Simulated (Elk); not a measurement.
## MgO under changes of volume

One of the cells (9.221 Å³/atom); the others are scaled copies at fixed shape and fractional positions:

```xyz
2
Lattice="0.0000 2.0970 2.0970 2.0970 0.0000 2.0970 2.0970 2.0970 0.0000" Properties=species:S:1:pos:R:3 pbc="T T T"
Mg    0.0000    0.0000    0.0000
O     2.0970    2.0970    2.0970
```

The cell is a database's computed one.

```yaml
Program: Elk 11.2.3 (patched build)
Functional: PBEsol
Potentials_or_basis: APW+lo converged
rgkmax: 10
k_mesh: 11 × 11 × 11
Occupations: fermi-dirac, width 0.05 eV
Spin: no spin polarisation
```

| volume (Å³/atom) | energy over the lowest point (meV/atom) | gap on the mesh (eV) |
| --- | --- | --- |
| 8.668 | 28.33 | 5.39 |
| 8.853 | 14.63 | 5.17 |
| 9.037 | 5.63 | 4.96 |
| 9.221 | 0.89 | 4.76 |
| 9.406 | 0.00 | 4.57 |
| 9.590 | ? | ? |
| 9.775 | 8.31 | 4.21 |

Question: What does the run at 9.590 Å³/atom give?

Answer: Energy over the lowest point 2.58 meV/atom; gap on the mesh 4.39 eV.

Worked out: A Birch-Murnaghan fit of order 3 (a polynomial in V^(-2/3)) to the other rows has its minimum at 9.36 Å³/atom with B0 = V·E''(V) = 157 GPa and B' = 4.0. It gives 2.56 meV/atom at 9.590 Å³/atom, against the run's 2.58. A straight line through the other rows of the gap, of slope -9.81 eV per unit of ln V (its deformation potential), gives 4.39 eV, against the run's 4.39.

Energies are extrapolated to zero smearing.

Cost: 7 timed runs behind this (PBEsol equation of state; inputs of 2 atoms) needed 46 to 54 s of wall time each (median 50 s), on 2 threads of Arm Neoverse V1. Launch command: `OMP_NUM_THREADS=2 elk`. The hosts were shared, so the times are rough.
